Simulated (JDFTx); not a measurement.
# PtS (P4_2/mmc) in JDFTx: reference runs, part 2 of 2

JDFTx 1.7.0 (patched build).

### 3 Single point, PBEsol (atoms moved at random, drawn with an rms of 0.05 Å)

PtS.in

```
lattice \
    6.6035756227     0.0000000000     0.0000000000 \
    0.0000000000     6.6035756227     0.0000000000 \
    0.0000000000     0.0000000000    11.5581203498
coords-type Lattice
ion Pt     0.0321400000     0.5149370000     0.0034860000 1
ion Pt     0.4943370000     0.0081800000     0.5005780000 1
ion S      0.0011620000    -0.0162680000     0.2525550000 1
ion S     -0.0188840000    -0.0044220000     0.7521500000 1

ion-species pseudo/Pt.upf
ion-species pseudo/S.upf
elec-cutoff 42 336
elec-ex-corr gga-PBEsol
kpoint-folding 8 8 5
elec-smearing Fermi 0.0018374661
elec-n-bands 32
electronic-SCF nIterations 100 energyDiffThreshold 1e-09
electronic-minimize nIterations 30 energyDiffThreshold 1e-7
converge-empty-states yes
forces-output-coords Cartesian

dump-name run.$VAR
dump End Ecomponents EigStats BandEigs Kpoints Forces Stress
```

Potentials or basis: PseudoDojo-SR-PBEsol-0.4.1-standard with smoothed tails.

Launch:

```console
$ jdftx -c 1 -i PtS.in -o PtS.out
```

Standard output:

```text
*************** JDFTx 1.7.0 (patched build) ***************

Input parsed successfully to the following command list (including defaults):
[... the input with its defaults ...]

---------- Setting up symmetries ----------

Found 16 point-group symmetries of the bravais lattice
Found 1 space-group symmetries with basis
Applied RMS atom displacement 0 bohrs to make symmetries exact.

---------- Initializing the Grid ----------
R =
[      6.60358            0            0  ]
[            0      6.60358            0  ]
[            0            0      11.5581  ]
unit cell volume = 504.017
G =
[   0.951482          0          0  ]
[          0   0.951482          0  ]
[          0          0   0.543617  ]
Minimum fftbox size, Smin = [  56  56  96  ]
Chosen fftbox size, S = [  56  56  96  ]

---------- Initializing tighter grid for wavefunction operations ----------
R =
[      6.60358            0            0  ]
[            0      6.60358            0  ]
[            0            0      11.5581  ]
unit cell volume = 504.017
G =
[   0.951482          0          0  ]
[          0   0.951482          0  ]
[          0          0   0.543617  ]
Minimum fftbox size, Smin = [  40  40  68  ]
Chosen fftbox size, S = [  40  40  70  ]

---------- Exchange Correlation functional ----------
Initalized PBEsol GGA exchange.
Initalized PBEsol GGA correlation.

---------- Setting up pseudopotentials ----------
Width of ionic core gaussian charges (only for fluid interactions / plotting) set to 0

Reading pseudopotential file 'pseudo/Pt.upf':
  'Pt' pseudopotential, 'PBESOL' functional
  Generated using ONCVPSP code by D. R. Hamann
  18 valence electrons, 4 orbitals, 8 projectors, 1001 radial grid points, with lMax = 3
    5S    l: 0   occupation:  2.0   eigenvalue: -3.744084
    5P    l: 1   occupation:  6.0   eigenvalue: -2.059473
    5D    l: 2   occupation:  9.0   eigenvalue: -0.226650
    6S    l: 0   occupation:  1.0   eigenvalue: -0.209389
  Core radius for overlap checks: 1.88 bohrs.

Reading pseudopotential file 'pseudo/S.upf':
  'S' pseudopotential, 'PBESOL' functional
  Generated using ONCVPSP code by D. R. Hamann
  6 valence electrons, 2 orbitals, 6 projectors, 1001 radial grid points, with lMax = 2
    3S    l: 0   occupation:  2.0   eigenvalue: -0.631879
    3P    l: 1   occupation:  4.0   eigenvalue: -0.256451
  Core radius for overlap checks: 1.58 bohrs.

Initialized 2 species with 4 total atoms.

Folded 1 k-points by 8x8x5 to 320 k-points.

---------- Setting up k-points, bands, fillings ----------
Adding inversion symmetry to k-mesh for non-inversion-symmetric unit cell.
Reduced to 162 k-points under symmetry.
Computing the number of bands and number of electrons
Calculating initial fillings.
nElectrons:  48.000000   nBands: 32   nStates: 162

----- Setting up reduced wavefunction bases (one per k-point) -----
average nbasis = 6552.166 , ideal nbasis = 6552.597

---------- Setting up ewald sum ----------
Optimum gaussian width for ewald sums = 2.519892 bohr.
Real space sum over 1089 unit cells with max indices [  5  5  4  ]
Reciprocal space sum over 2057 terms with max indices [  5  5  8  ]

---------- Allocating electronic variables ----------
Initializing wave functions:  linear combination of atomic orbitals
Note: number of bands (32) exceeds available atomic orbitals (28)
Pt pseudo-atom occupations:   s ( 2 0 )  p ( 6 )  d ( 10 )
S pseudo-atom occupations:   s ( 2 )  p ( 4 )
	FillingsUpdate:  mu: +0.466501658  nElectrons: 48.000000
LCAOMinimize: Iter:   0  F: -262.4588347384195117  |grad|_K:  3.179e-03  alpha:  1.000e+00
	FillingsUpdate:  mu: +0.478014262  nElectrons: 48.000000
LCAOMinimize: Iter:   1  F: -262.8370401816532649  |grad|_K:  2.252e-04  alpha:  4.346e-01  linmin:  1.738e-01  cgtest: -3.240e-01
	FillingsUpdate:  mu: +0.479070508  nElectrons: 48.000000
[... 9 lines of inner loops ...]
LCAOMinimize: Iter:   6  F: -262.8396981126887226  |grad|_K:  2.904e-07  alpha:  3.232e-01  linmin:  7.149e-05  cgtest: -2.746e-03
	FillingsUpdate:  mu: +0.476304836  nElectrons: 48.000000
LCAOMinimize: Iter:   7  F: -262.8396981185313734  |grad|_K:  2.940e-08  alpha:  8.368e-01  linmin:  8.053e-03  cgtest: -2.218e-02
LCAOMinimize: Converged (|Delta F|<1.000000e-06 for 2 iters).

-------- Electronic minimization -----------
Will mix electronic density at each iteration.
	FillingsUpdate:  mu: +0.476304836  nElectrons: 48.000000
	FillingsUpdate:  mu: +0.470663165  nElectrons: 48.000000
SCF: Cycle:  0   F: -263.045658913542184   dF: -2.060e-01   |Residual|: 1.543e-01   |deigs|: 9.357e-02
	FillingsUpdate:  mu: +0.457512154  nElectrons: 48.000000
SCF: Cycle:  1   F: -263.060390843201446   dF: -1.473e-02   |Residual|: 7.473e-02   |deigs|: 1.508e-02
	FillingsUpdate:  mu: +0.456109827  nElectrons: 48.000000
SCF: Cycle:  2   F: -263.062282051984937   dF: -1.891e-03   |Residual|: 1.632e-02   |deigs|: 3.072e-03
	FillingsUpdate:  mu: +0.455942368  nElectrons: 48.000000
SCF: Cycle:  3   F: -263.062422679234828   dF: -1.406e-04   |Residual|: 6.462e-03   |deigs|: 9.729e-04
	FillingsUpdate:  mu: +0.456389683  nElectrons: 48.000000
SCF: Cycle:  4   F: -263.062445426008537   dF: -2.275e-05   |Residual|: 1.199e-03   |deigs|: 6.802e-04
	FillingsUpdate:  mu: +0.456315461  nElectrons: 48.000000
SCF: Cycle:  5   F: -263.062448212557854   dF: -2.787e-06   |Residual|: 5.149e-04   |deigs|: 2.051e-04
	FillingsUpdate:  mu: +0.456360921  nElectrons: 48.000000
SCF: Cycle:  6   F: -263.062449365926511   dF: -1.153e-06   |Residual|: 1.298e-04   |deigs|: 1.514e-04
	FillingsUpdate:  mu: +0.456372172  nElectrons: 48.000000
SCF: Cycle:  7   F: -263.062449829183663   dF: -4.633e-07   |Residual|: 6.841e-05   |deigs|: 1.119e-04
	FillingsUpdate:  mu: +0.456370054  nElectrons: 48.000000
SCF: Cycle:  8   F: -263.062450045593664   dF: -2.164e-07   |Residual|: 2.761e-05   |deigs|: 1.108e-04
	FillingsUpdate:  mu: +0.456368220  nElectrons: 48.000000
SCF: Cycle:  9   F: -263.062450140028432   dF: -9.443e-08   |Residual|: 1.589e-05   |deigs|: 9.603e-05
	FillingsUpdate:  mu: +0.456366434  nElectrons: 48.000000
SCF: Cycle: 10   F: -263.062450186720980   dF: -4.669e-08   |Residual|: 9.424e-06   |deigs|: 9.109e-05
	FillingsUpdate:  mu: +0.456365300  nElectrons: 48.000000
SCF: Cycle: 11   F: -263.062450206972017   dF: -2.025e-08   |Residual|: 3.755e-06   |deigs|: 7.729e-05
	FillingsUpdate:  mu: +0.456365879  nElectrons: 48.000000
SCF: Cycle: 12   F: -263.062450217739865   dF: -1.077e-08   |Residual|: 6.882e-06   |deigs|: 1.528e-04
	FillingsUpdate:  mu: +0.456364812  nElectrons: 48.000000
SCF: Cycle: 13   F: -263.062450222267501   dF: -4.528e-09   |Residual|: 2.246e-06   |deigs|: 9.895e-05
	FillingsUpdate:  mu: +0.456364934  nElectrons: 48.000000
SCF: Cycle: 14   F: -263.062450224512475   dF: -2.245e-09   |Residual|: 1.763e-06   |deigs|: 7.717e-05
	FillingsUpdate:  mu: +0.456364730  nElectrons: 48.000000
SCF: Cycle: 15   F: -263.062450225470627   dF: -9.582e-10   |Residual|: 1.242e-06   |deigs|: 5.356e-05
	FillingsUpdate:  mu: +0.456364642  nElectrons: 48.000000
SCF: Cycle: 16   F: -263.062450225988130   dF: -5.175e-10   |Residual|: 1.314e-06   |deigs|: 6.015e-05
SCF: Converged (|Delta E|<1.000000e-09 for 2 iters).

Setting wave functions to eigenvectors of Hamiltonian
Converging empty states (this may take a while):
EmptyStates: None of the convergence criteria satisfied.
|deigs|: 3.984e-04

# Stress tensor in Cartesian coordinates [Eh/a0^3]:
[  9.15903e-05  1.50906e-05  -7.3644e-05  ]
[  1.50906e-05  7.07902e-05 -4.77498e-05  ]
[  -7.3644e-05 -4.77498e-05  0.000107495  ]

# Ionic positions in lattice coordinates:
ion Pt   0.032140000000000   0.514937000000000   0.003486000000000 1
ion Pt   0.494337000000000   0.008180000000000   0.500578000000000 1
ion S   0.001162000000000  -0.016268000000000   0.252555000000000 1
ion S  -0.018884000000000  -0.004422000000000   0.752150000000000 1

# Forces in Cartesian coordinates:
force Pt  -0.020070962280448  -0.034763687052127  -0.005095663376988 1
force Pt  -0.011010410551309  -0.013457625948999   0.003123560716828 1
force S   0.007756661127977   0.028971986828415   0.001782824115015 1
force S   0.023320879362971   0.019247255699188   0.000186887381593 1

# Energy components:
   Eewald =     -182.1898954401101207
       EH =       65.8635093491247972
     Eloc =     -214.4919294223315660
      Enl =       18.8310338237998884
      Exc =      -53.6066072821030275
 Exc_core =       20.1434507979759019
       KE =       82.3879952953499952
-------------------------------------
     Etot =     -263.0624428782941209
       TS =        0.0000073476939933
-------------------------------------
        F =     -263.0624502259881297

IonicMinimize: Iter:   0  F: -263.062450225988130  |grad|_K:  1.772e-02
IonicMinimize: None of the convergence criteria satisfied after 0 iterations.

#--- Lowdin population analysis ---
# oxidation-state Pt +0.275 +0.272
# oxidation-state S -0.087 -0.115

Dumping 'run.eigStats' ...
	eMin: -3.164719 at state 0 ( [ +0.000000 +0.000000 +0.000000 ] spin 0 )
	HOMO: +0.447274 at state 159 ( [ +0.500000 +0.500000 +0.000000 ] spin 0 )
	mu  : +0.456364
	LUMO: +0.462050 at state 159 ( [ +0.500000 +0.500000 +0.000000 ] spin 0 )
	eMax: +0.811788 at state 23 ( [ +0.125000 +0.000000 +0.400000 ] spin 0 )
	HOMO-LUMO gap: +0.014776
	Optical gap  : +0.014776 at state 159 ( [ +0.500000 +0.500000 +0.000000 ] spin 0 )
WARNING: the last solve of the electrons (or of bands or displaced states from it) ended unconverged.
Done!
```

Results:

```yaml
Free_energy: -7158.2939 eV
Pressure: -2.6 GPa
Largest_force: 2.081 eV/Å
Band_gap_on_the_k_mesh: 0.40 eV, direct
```

Forces in eV/Å, atoms in the order of the input:
```
Pt  -1.032 -1.788 -0.262
Pt  -0.566 -0.692  0.161
S    0.399  1.490  0.092
S    1.199  0.990  0.010
```

Caveat: the empty levels aren't tightly converged; spin-orbit coupling is left out, which moves the levels of the heavy elements; an odd mesh through Γ misses points on the zone boundary, where band edges often lie.
